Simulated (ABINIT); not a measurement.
# SiC (Moissanite 3C) (F-43m) in ABINIT: single point with WC

Aim: the single point of SiC (Moissanite 3C) with WC.

Program: ABINIT 10.8.3 (patched build). These are calculated values, not measurements. Logs are shortened: lines on timing, memory, paths and dates and some standing lists are left out, and cuts for length are marked. The log counts tension as positive stress, the text compression.

**What was measured.**

“Insight into the structural, elastic and electronic properties of a new orthorhombic 6O-SiC polytype”, 2020, pmc:7200658 quotes, for a bulk crystal of SiC: band gap 2.4 eV (indirect).

The results are compared with them further down.

## Step 1: The crystal as given

The structure is cubic, space group F-43m (No. 216). Conventional cell: a = 4.358 Å, b = 4.358 Å, c = 4.358 Å, α = 90.00°, β = 90.00°, γ = 90.00°. Si (site symmetry -43m) is surrounded by 4 C at 1.89 Å. C (site symmetry -43m) is surrounded by 4 Si at 1.89 Å.

## Step 2: Single point, WC

run.abi reads:

```
# Pseudopotentials
pp_dirpath "./"
pseudos "Si.GGA_PBE-JTH.xml, C.GGA_PBE-JTH.xml"

# Structure
acell 3.0815713524 3.0815713524 3.0815713524 Angstrom
rprim
     0.0000000000     0.7071067812     0.7071067812
     0.7071067812     0.0000000000     0.7071067812
     0.7071067812     0.7071067812     0.0000000000
ntypat 2
znucl 14 6
natom 2
typat 1 2
xred
     0.0000000000     0.0000000000     0.0000000000
     0.7500000000     0.7500000000     0.7500000000

# Plane-wave basis
ecut 625.861884 eV
pawecutdg 45.0
pawxcdev 0

# k points
kptopt 1
ngkpt 10 10 10
nshiftk 1
shiftk 0.0 0.0 0.0

# Exchange and correlation
ixc 23

# Bands and occupations
nband 8
occopt 3
tsmear 0.05 eV

# SCF cycle
nstep 100
tolvrs 1.0e-9

# Output
iomode 3
prtwf 0
prtden 0
prteig 0
prtebands 0
enunit 2
```

Potentials or basis: JTH PAW PBE v2.0.

The run is started by

```
$ abinit run.abi > log 2>&1
```

run.abo:

```text
.Version 10.8.3 of ABINIT
 Symmetries : space group F-4 3 m (#216); Bravais cF (face-center cubic)
================================================================================
 Values of the parameters that define the memory need of the present run
     intxc =       0    ionmov =       0      iscf =      17    lmnmax =       8
     lnmax =       4     mgfft =      27  mpssoang =       2    mqgrid =    3001
     natom =       2  nloc_mem =       2    nspden =       1   nspinor =       1
    nsppol =       1      nsym =      24    n1xccc =       1    ntypat =       2
    occopt =       3   xclevel =       2
       mpw =         748          nfft =       19683          nkpt =          47
 PAW method is used; the additional fine FFT grid is defined by:
   mgfftf=        36    nfftf =     46656
================================================================================
================================================================================

--------------------------------------------------------------------------------
------------- Echo of variables that govern the present computation ------------
--------------------------------------------------------------------------------
 -outvars: echo values of preprocessed input variables --------
            acell      5.8233258935E+00  5.8233258935E+00  5.8233258935E+00 Bohr
              amu      2.80855000E+01  1.20110000E+01
             ecut      2.30000000E+01 Hartree
           enunit           2
              ixc          23
         kptrlatt       10    0    0      0   10    0      0    0   10
          kptrlen      5.82332589E+01
            natom           2
            nband           8
            ngfft          27      27      27
          ngfftdg          36      36      36
             nkpt          47
            nstep         100
             nsym          24
           ntypat           2
           occopt           3
        pawecutdg      4.50000000E+01 Hartree
         pawxcdev           0
           prtden           0
        prtebands           0
           prteig           0
            prtwf           0
            rprim      0.0000000000E+00  7.0710678120E-01  7.0710678120E-01
                       7.0710678120E-01  0.0000000000E+00  7.0710678120E-01
                       7.0710678120E-01  7.0710678120E-01  0.0000000000E+00
          spgroup         216
           tolvrs      1.00000000E-09
           tsmear      1.83746611E-03 Hartree
            typat      1  2
           useylm           1
           xangst      0.0000000000E+00  0.0000000000E+00  0.0000000000E+00
                       3.2685000001E+00  3.2685000001E+00  3.2685000001E+00
            xcart      0.0000000000E+00  0.0000000000E+00  0.0000000000E+00
                       6.1765698426E+00  6.1765698426E+00  6.1765698426E+00
             xred      0.0000000000E+00  0.0000000000E+00  0.0000000000E+00
                       7.5000000000E-01  7.5000000000E-01  7.5000000000E-01
            znucl       14.00000    6.00000

================================================================================

 chkinp: Checking input parameters for consistency.

================================================================================
== DATASET  1 ==================================================================

--- !DatasetInfo
iteration_state: {dtset: 1, }
dimensions: {natom: 2, nkpt: 47, mband: 8, nsppol: 1, nspinor: 1, nspden: 1, mpw: 748, }
cutoff_energies: {ecut:  23.0, pawecutdg:  45.0, }
electrons: {nelect:   8.00000000E+00, charge:   0.00000000E+00, occopt:   3.00000000E+00, tsmear:   1.83746611E-03, }
meta: {optdriver: 0, ionmov: 0, optcell: 0, iscf: 17, paral_kgb: 0, }
...

 Exchange-correlation functional for the present dataset will be:
  GGA: Wu Cohen functional - ixc=23
  Z. Wu and R. E. Cohen, PRB 73, 235116 (2006)

 Real(R)+Recip(G) space primitive vectors, cartesian coordinates (Bohr,Bohr^-1):
 R(1)=  0.0000000  4.1177132  4.1177132  G(1)= -0.1214266  0.1214266  0.1214266
 R(2)=  4.1177132  0.0000000  4.1177132  G(2)=  0.1214266 -0.1214266  0.1214266
 R(3)=  4.1177132  4.1177132  0.0000000  G(3)=  0.1214266  0.1214266 -0.1214266
 Unit cell volume ucvol=  1.3963629E+02 bohr^3
 Angles (23,13,12)=  6.00000000E+01  6.00000000E+01  6.00000000E+01 degrees

 Coarse grid specifications (used for wave-functions):

 getcut: wavevector=  0.0000  0.0000  0.0000  ngfft=  27  27  27
         ecut(hartree)=     23.000   => boxcut(ratio)=   2.07117

 Fine grid specifications (used for densities):

 getcut: wavevector=  0.0000  0.0000  0.0000  ngfft=  36  36  36
         ecut(hartree)=     45.000   => boxcut(ratio)=   2.04720

--- Pseudopotential description ------------------------------------------------
- pspini: atom type   1  psp file is ./Si.GGA_PBE-JTH.xml
 Pseudopotential format is: paw10
 basis_size (lnmax)=  4 (lmn_size=  8), orbitals=   0   0   1   1
 Spheres core radius: rc_sph= 1.90944987
 Shapefunction is BESSEL type: shapef(r,l)=aa(1,l)*jl(q(1,l)*r)+aa(2,l)*jl(q(2,l)*r)
 Radius for shape functions =  1.60149249
 Compensation charge density is not taken into account in XC energy/potential

- pspini: atom type   2  psp file is ./C.GGA_PBE-JTH.xml
 Pseudopotential format is: paw10
 basis_size (lnmax)=  4 (lmn_size=  8), orbitals=   0   0   1   1
 Spheres core radius: rc_sph= 1.50736703
 Shapefunction is SIN type: shapef(r)=[sin(pi*r/rshp)/(pi*r/rshp)]**2
 Radius for shape functions =  1.30052589
 Compensation charge density is not taken into account in XC energy/potential

   7.28524040E+01                                ecore*ucvol(ha*bohr**3)
--------------------------------------------------------------------------------

[... 7 lines left out ...]

     iter   Etot(hartree)      deltaE(h)  residm     nres2
 ETOT  1  -9.7754386022946    -9.775E+00 4.685E-01 2.359E+01
 ETOT  2  -9.7420514686337     3.339E-02 4.724E-02 2.716E+00
 ETOT  3  -9.7390049786390     3.046E-03 1.857E-02 3.792E-01
 ETOT  4  -9.7388642216824     1.408E-04 7.992E-04 2.960E-03
 ETOT  5  -9.7388706495742    -6.428E-06 3.142E-04 3.550E-04
 ETOT  6  -9.7388727353698    -2.086E-06 2.538E-04 1.650E-05
 ETOT  7  -9.7388729785310    -2.432E-07 1.003E-04 4.765E-07
 ETOT  8  -9.7388730185057    -3.997E-08 7.926E-05 2.003E-07
 ETOT  9  -9.7388730259855    -7.480E-09 3.035E-05 9.281E-09
 ETOT 10  -9.7388730276421    -1.657E-09 2.367E-05 1.549E-09
 ETOT 11  -9.7388730280018    -3.597E-10 8.895E-06 7.971E-11

 At SCF step   11       nres2   =  7.97E-11 < tolvrs=  1.00E-09 =>converged.

 Cartesian components of stress tensor (hartree/bohr^3)
  sigma(1 1)=  2.11966685E-05  sigma(3 2)=  0.00000000E+00
  sigma(2 2)=  2.11966685E-05  sigma(3 1)=  0.00000000E+00
  sigma(3 3)=  2.11966685E-05  sigma(2 1)=  0.00000000E+00

--- !ResultsGS
iteration_state: {dtset: 1, }
comment   : Summary of ground state results
lattice_vectors:
- [  0.0000000,   4.1177132,   4.1177132, ]
- [  4.1177132,   0.0000000,   4.1177132, ]
- [  4.1177132,   4.1177132,   0.0000000, ]
lattice_lengths: [   5.82333,    5.82333,    5.82333, ]
lattice_angles: [ 60.000,  60.000,  60.000, ] # degrees, (23, 13, 12)
lattice_volume:   1.3963629E+02
convergence: {deltae: -3.597E-10, res2:  7.971E-11, residm:  8.895E-06, diffor: null, }
etotal    :  -9.73887303E+00
entropy   :   0.00000000E+00
fermie    :   3.05936298E-01
cartesian_stress_tensor: # hartree/bohr^3
- [  2.11966685E-05,   0.00000000E+00,   0.00000000E+00, ]
- [  0.00000000E+00,   2.11966685E-05,   0.00000000E+00, ]
- [  0.00000000E+00,   0.00000000E+00,   2.11966685E-05, ]
pressure_GPa:  -6.2363E-01
xred      :
- [  0.0000E+00,   0.0000E+00,   0.0000E+00, Si]
- [  7.5000E-01,   7.5000E-01,   7.5000E-01,  C]
cartesian_forces: # hartree/bohr
- [  4.08698511E-30,   4.08698511E-30,  -1.22609553E-29, ]
- [ -4.08698511E-30,  -4.08698511E-30,   1.22609553E-29, ]
force_length_stats: {min:   1.35549961E-29, max:   1.35549961E-29, mean:   1.35549961E-29, }
...

 Integrated electronic density in atomic spheres:
 ------------------------------------------------
 Atom  Sphere_radius  Integrated_density
    1        1.90945          1.69257849
    2        1.50737          2.55720843

================================================================================

 ----iterations are completed or convergence reached----

 Mean square residual over all n,k,spin=   47.288E-09; max=  88.951E-07
 reduced coordinates (array xred) for    2 atoms
       0.000000000000      0.000000000000      0.000000000000
       0.750000000000      0.750000000000      0.750000000000
 rms dE/dt=  4.7600E-29; max dE/dt=  6.7316E-29; dE/dt below (all hartree)
    1       0.000000000000      0.000000000000      0.000000000000
    2      -0.000000000000     -0.000000000000      0.000000000000

 cartesian coordinates (angstrom) at end:
    1      0.00000000000000     0.00000000000000     0.00000000000000
    2      3.26850000005054     3.26850000005054     3.26850000005054

 cartesian forces (hartree/bohr) at end:
    1      0.00000000000000     0.00000000000000    -0.00000000000000
    2     -0.00000000000000    -0.00000000000000     0.00000000000000
 frms,max,avg= 7.8259807E-30 1.2260955E-29   0.000E+00  0.000E+00  0.000E+00 h/b

 cartesian forces (eV/Angstrom) at end:
    1      0.00000000000000     0.00000000000000    -0.00000000000000
    2     -0.00000000000000    -0.00000000000000     0.00000000000000
 frms,max,avg= 4.0242811E-28 6.3048367E-28   0.000E+00  0.000E+00  0.000E+00 e/A
 length scales=  5.823325893479  5.823325893479  5.823325893479 bohr
              =  3.081571352400  3.081571352400  3.081571352400 angstroms
 Fermi (or HOMO) energy (hartree) =   0.30594   Average Vxc (hartree)=  -0.42636
 Eigenvalues (hartree) for nkpt=  47  k points:
 kpt#   1, nband=  8, wtk=  0.00100, kpt=  0.0000  0.0000  0.0000 (reduced coord)
  -0.28545    0.28180    0.28180    0.28180    0.50719    0.54724    0.54724    0.54724
      occupation numbers for kpt#   1
   2.00000    2.00000    2.00000    2.00000    0.00000    0.00000    0.00000    0.00000
 prteigrs : prtvol=0 or 1, do not print more k-points.

 Fermi (or HOMO) energy (eV) =   8.32495   Average Vxc (eV)= -11.60181
 Eigenvalues (   eV  ) for nkpt=  47  k points:
 kpt#   1, nband=  8, wtk=  0.00100, kpt=  0.0000  0.0000  0.0000 (reduced coord)
  -7.76735    7.66806    7.66806    7.66806   13.80142   14.89120   14.89120   14.89120
 prteigrs : prtvol=0 or 1, do not print more k-points.

--- !EnergyTerms
iteration_state     : {dtset: 1, }
comment             : Components of total free energy in Hartree
kinetic             :  5.06579095105240E+00
hartree             :  1.16241903097337E+00
xc                  : -4.61107214356465E+00
Ewald energy        : -1.04656108773520E+01
psp_core            :  5.21729746777271E-01
local_psp           : -4.01014812148339E+00
PAW spherical_terms :  2.59801823802971E+00
internal            : -9.73887317556733E+00
'-kT*entropy'       : -1.30336729233612E-09
total_energy        : -9.73887317687070E+00
total_energy_eV     : -2.65008239616453E+02
...

--- !EnergyTermsDC
iteration_state     : {dtset: 1, }
comment             : '"Double-counting" decomposition of free energy'
band_energy         :  5.13025288457173E-01
Ewald energy        : -1.04656108773520E+01
psp_core            :  5.21729746777271E-01
xc_dc               : -1.70578219908106E+00
PAW spherical_terms :  1.39776501450022E+00
internal            : -9.73887302669845E+00
'-kT*entropy'       : -1.30336729233612E-09
total_energy_dc     : -9.73887302800181E+00
total_energy_dc_eV  : -2.65008235565524E+02
...

--- !EnergyTermsWithPAWCore
iteration_state     : {dtset: 1, }
comment             : 'Components of total free energy, including PAW core contributions'
Total energy        : -3.27858702474611E+02
Total energy DC     : -3.27858702325742E+02
Total energy (eV)   : -8.92148978714280E+03
Total energy DC (eV): -8.92148978309187E+03
...

 Cartesian components of stress tensor (hartree/bohr^3)
  sigma(1 1)=  2.11966685E-05  sigma(3 2)=  0.00000000E+00
  sigma(2 2)=  2.11966685E-05  sigma(3 1)=  0.00000000E+00
  sigma(3 3)=  2.11966685E-05  sigma(2 1)=  0.00000000E+00

-Cartesian components of stress tensor (GPa)         [Pressure= -6.2363E-01 GPa]
- sigma(1 1)=  6.23627518E-01  sigma(3 2)=  0.00000000E+00
- sigma(2 2)=  6.23627518E-01  sigma(3 1)=  0.00000000E+00
- sigma(3 3)=  6.23627518E-01  sigma(2 1)=  0.00000000E+00

== END DATASET(S) ==============================================================
================================================================================

 -outvars: echo values of variables after computation  --------
            acell      5.8233258935E+00  5.8233258935E+00  5.8233258935E+00 Bohr
           etotal     -9.7388730280E+00
            fcart      4.0869851083E-30  4.0869851083E-30 -1.2260955325E-29
                      -4.0869851083E-30 -4.0869851083E-30  1.2260955325E-29
            rprim      0.0000000000E+00  7.0710678120E-01  7.0710678120E-01
                       7.0710678120E-01  0.0000000000E+00  7.0710678120E-01
                       7.0710678120E-01  7.0710678120E-01  0.0000000000E+00
           strten      2.1196668509E-05  2.1196668509E-05  2.1196668509E-05
                       0.0000000000E+00  0.0000000000E+00  0.0000000000E+00
           xangst      0.0000000000E+00  0.0000000000E+00  0.0000000000E+00
                       3.2685000001E+00  3.2685000001E+00  3.2685000001E+00
             xred      0.0000000000E+00  0.0000000000E+00  0.0000000000E+00
                       7.5000000000E-01  7.5000000000E-01  7.5000000000E-01
 Calculation completed.
```

It took 9.1 s on 1 thread of Arm Neoverse V2, shared host; peak memory 0.09 GiB.

Results:

```
Free energy                                           : -265.0082 eV
Pressure                                              : -0.6 GPa
Band gap on the k mesh                                : 1.28 eV, indirect (least direct gap 4.50 eV)
Valence electrons inside the program's atomic spheres : Si 1.69; C 2.56
```

Caveat: the PAW data sets were made with another functional, which shifts forces and pressure a little.

## Step 3: Comparison with measurements

Step 2. A measured gap of SiC is 2.4 eV (indirect; quoted in “Insight into the structural, elastic and electronic properties of a new orthorhombic 6O-SiC polytype”, 2020, pmc:7200658); the calculated 1.28 eV misses it by -1.12 eV. The value is that of WC on a finite k mesh, which can miss the band edges, without temperature or zero-point motion. Semilocal functionals fall short of measured gaps as a rule.
